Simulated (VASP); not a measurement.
Ta2C: single point with PBE

The system is Ta2C.

```
CELL_PARAMETERS angstrom
3.12278 0.00000 0.00000
-1.56139 2.70441 0.00000
0.00000 0.00000 4.96093
ATOMIC_POSITIONS crystal
Ta 0.33333 0.66667 0.25267
Ta 0.66667 0.33333 0.74733
C 0.00000 0.00000 0.00000
```

The cell isn't the ideal one: cell and atoms relaxed tightly for response.

| Quantity | Value |
| --- | --- |
| Program | VASP 6.6.1 |
| Task | single point |
| Functional | PBE |
| Potentials or basis | VASP PAW PBE potentials, release 64 (Ta_pv, C) |
| Cutoff | 520 eV |
| k mesh | 15 × 15 × 8 |
| Occupations | fermi-dirac, width 0.15 eV |
| Spin | no spin polarisation |

- Pressure: 0.4 GPa
- Largest force: 0.036 eV/Å
- Band gap on the k mesh: none (metal or under the smearing width)

Forces in eV/Å, atoms in the order of the input:
```
Ta   0.000  0.000  0.036
Ta   0.000  0.000 -0.036
C    0.000  0.000  0.000
```

Levels at points of the mesh, in eV from the Fermi level:
| k point | band 9 | band 10 | band 11 | band 12 | band 13 | band 14 | band 15 | band 16 | band 17 | band 18 |
| --- | --- | --- | --- | --- | --- | --- | --- | --- | --- | --- |
| (0.00, 0.00, 0.00) | -3.54 | -3.54 | -3.07 | 0.03 | 0.52 | 0.52 | 1.11 | 1.11 | 2.33 | 2.33 |
| (0.00, 0.00, 0.50) | -3.78 | -3.78 | -1.76 | -1.56 | -0.25 | -0.25 | 2.90 | 2.90 | 3.42 | 3.42 |

Wall time 58 s on 1 thread of Intel(R) Xeon(R) 6975P-C (Granite Rapids) (shared host), peak memory 0.27 GiB.

Spin-orbit coupling is left out, which matters for the levels of Ta.
